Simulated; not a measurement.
The following input was run with an electronic-structure code.

```yaml
crystal:
  lattice:
    - [3.75465468, 0.0, 0.0]
    - [0.0, 3.75465468, 0.0]
    - [0.0, 0.0, 3.75465468]
  atoms:
    - { symbol: Ca, position: [0.0, 0.0, 0.0] }
    - { symbol: Hg, position: [0.5086346156, 0.4666733666, 0.4797291611] }
basis:
  ecutwfc: 420
kpoints:
  mp_grid: { grid: [10, 10, 10] }
hamiltonian:
  xc: pbe
scf:
  occupations: { method: gaussian, width: 0.1 }
output:
  forces: true
  stress: true
  eigenvalues: true
```

Command:
```bash
dft run input.yaml --threads 1 --pin off --max-ram 1331MiB --backend cpu --events-out ev --progress --plain --runs-dir out
```

Computed with an electronic-structure code, DFT PBE, scalar-relativistic, plane waves, PAW.

Part of what the program printed, abridged:

```
Pseudopotentials: kind: paw
Pseudopotential: Ca, paw, valence charge 10, recommended cutoff 420 eV (normal)
Pseudopotential: Hg, paw, valence charge 20, recommended cutoff 420 eV (normal)
Functional definition: PBE
Crystal: 2 atoms, lattice volume = 52.931 Å³
Basis set: ecut = 420 eV, 1021 PW (Γ), exchange–correlation on 54×54×54 points (8 copies of the dense FFT grid, shifted against one another)
Bands: 19, of which v1, the nominal top of the filled ones, is band 15 counted from 1 (14 counted from 0)
Symmetry: 1 space group operations
Space group: P1 (ITA 1), of the structure as read, at distance tolerance 3.8e-5 Å
k-points: 504 of 1000 (time reversal used)
Initial density: superposition of atomic densities (neutral atoms: chi_scale 0, normalization atom), corrected by the library's trained network
Initial wavefunctions: pseudopotential atomic-orbital guess
Functional: x = pbe(κ = 0.804, μ = 0.21951497), c = pbe(β = 0.06672455)
SCF iter   1: F=—  HF=-15631.413120 eV  |F-HF|=—  |Δ(HF+E_count)|=         —  Δρ=1.02e-3  dr2=7.78e-4  ethr=1.77e-3  ⟨swp⟩=5.9  Hψ=47917  notcnv=0
SCF iter   2: F=—  HF=-15631.413944 eV  |F-HF|=—  |Δ(HF+E_count)|=   8.24e-4  Δρ=7.19e-4  dr2=3.43e-4  ethr=2.59e-6  ⟨swp⟩=2.7  Hψ=20212  notcnv=0
SCF iter   3: F=—  HF=-15631.413980 eV  |F-HF|=—  |Δ(HF+E_count)|=   3.55e-5  Δρ=3.95e-4  dr2=9.74e-5  ethr=1.14e-6  ⟨swp⟩=2.0  Hψ=13243  notcnv=0
SCF iter   4: F=—  HF=-15631.413971 eV  |F-HF|=—  |Δ(HF+E_count)|=   8.89e-6  Δρ=1.92e-4  dr2=2.91e-5  ethr=3.25e-7  ⟨swp⟩=2.1  Hψ=14920  notcnv=0
SCF iter   5: F=—  HF=-15631.413967 eV  |F-HF|=—  |Δ(HF+E_count)|=   4.36e-6  Δρ=5.59e-5  dr2=3.10e-6  ethr=9.70e-8  ⟨swp⟩=2.2  Hψ=11290  notcnv=0
SCF iter   6: F=—  HF=-15631.413966 eV  |F-HF|=—  |Δ(HF+E_count)|=   7.60e-7  Δρ=1.09e-5  dr2=1.62e-7  ethr=1.03e-8  ⟨swp⟩=2.0  Hψ=13052  notcnv=0
SCF iter   7: F=-15631.413966 eV  HF=-15631.413966 eV  |F-HF|=2.59e-8  |Δ(HF+E_count)|=   3.97e-8  Δρ=5.52e-6  dr2=3.11e-8  ethr=3.33e-10  ⟨swp⟩=5.0  Hψ=35756  notcnv=0
SCF 1 converged in 7 iterations: F = -15631.413966 eV  dr2 = 3.11e-8
SCF converged after 7 iterations
Free energy (F): -15631.413966 eV
Harris-Foulkes:  -15631.413966 eV  (|F-HF|=2.59e-8)
Internal energy: -15631.407725 eV  (E = F + TS)
E sigma→0 (E₀):  -15631.410845 eV
Entropy (-TS):   -0.006241 eV (-3.120 meV/atom)
Fermi energy:    10.945903 eV
--- Per-component energies (eV) ---
  E_band       = -581.626243
  E_kinetic    = 882.642756
  E_local      = -3650.490714  (includes V_loc(G=0)·N_el)
  E_nonlocal   = 133.709986
  E_hartree    = 1496.365710
  E_xc         = -358.973486
  E_vxc        = -435.233777  (∫ρ·V_xc dr)
  E_paw        = -10801.758413  (= ΣΔE_a)
  E_vpaw       = -504.976728  (= ΣTr[D̂ρ^β])
  E_aug_tail   = 0.000924  (compensation charges beyond the density's cutoff)
  E_ewald      = -3332.904488
  E_smearing   = -0.006241  (= −TS)
--- Forces (eV/Å), atoms counted from 1 ---
  atom   1  Ca     0.07214586    -0.26956447    -0.16756548
  atom   2  Hg    -0.07213248     0.26951540     0.16753464
--- Stress (GPa, compression-positive) ---
        1.700036      -0.096353      -0.060184
       -0.096353       1.541505       0.223283
       -0.060184       0.223283       1.647194
  P = ⅓ Tr σ = 1.6296 GPa (16.296 kbar)
--- Band table (eV; the first three rows and the last of 504) ---
  k-point 0: bands = ["-104.2544", "-52.6697", "-52.6679", "-52.6654", "-30.3066", "-11.2790", "-11.2770", "-11.2759", "3.5515", "3.5574", "3.7417", "4.0360", "4.0472", "4.0476", "12.7626", "12.8115", "15.3458", "15.3728", "15.4516"]
  k-point 1: bands = ["-104.2544", "-52.6698", "-52.6679", "-52.6655", "-30.3057", "-11.2902", "-11.2769", "-11.2758", "3.5628", "3.5886", "3.8679", "4.0252", "4.0341", "4.0489", "12.5674", "12.7815", "14.7454", "14.7909", "15.0694"]
  k-point 2: bands = ["-104.2544", "-52.6700", "-52.6680", "-52.6656", "-30.3036", "-11.3232", "-11.2748", "-11.2736", "3.5846", "3.6609", "3.9930", "3.9998", "4.0565", "4.2604", "11.6541", "12.7725", "14.1521", "14.2063", "14.8145"]
  k-point 503: bands = ["-104.2544", "-52.6714", "-52.6695", "-52.6671", "-30.2817", "-11.3757", "-11.3738", "-11.3724", "3.6996", "3.7036", "3.7041", "4.3515", "4.3533", "9.2065", "10.3639", "10.3688", "10.4578", "16.0579", "16.1001"]
```

Self-consistency was reached.

Spin–orbit coupling is left out, which can shift energies with elements as heavy as these.

Run time: the PBE single point behind this (2 atoms in its input) needed 73 s on one thread (processor not recorded). The program was a development build.
